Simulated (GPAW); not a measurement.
Crystal: SnAs.

```
Sn As
1.0
     0.00000    2.84050    2.84050
     2.84050    0.00000    2.84050
     2.84050    2.84050    0.00000
Sn As
1 1
Direct
  0.00000 0.00000 0.00000
  0.50000 0.50000 0.50000
```

Base run:

| Item | Value |
| --- | --- |
| Program | GPAW 26.7.0 |
| Functional | r2SCAN |
| Potentials or basis | GPAW PAW data sets (gpaw-data 1.2.1) |
| Cutoff | 500 eV |
| Basis | pw |
| k mesh | 7 × 7 × 7 |
| Occupations | fermi-dirac, width 0.05 eV |
| Spin | no spin polarisation |

Its results: band gap on the k mesh none (metal or under the smearing width); pressure 2.3 GPa.

Question: The run is repeated on the same cell with these changes: functional from r2SCAN to PBE. What comes out?

Answer: Band gap on the k mesh none (metal or under the smearing width); pressure 4.2 GPa.

Caveats: the cutoff is short for stress and forces, so pressures can be off by a GPa or more; the PAW data sets were made with another functional, which shifts forces and pressure a little (some runs).

Wall times with 2 atoms in the input: PBE single point, 9.6 s on one thread of Arm Neoverse V1; r2SCAN single point, 38 s on one thread of Arm Neoverse V2. The times give a sense of scale, and aren't a controlled comparison. The hosts were shared, so the times are rough.
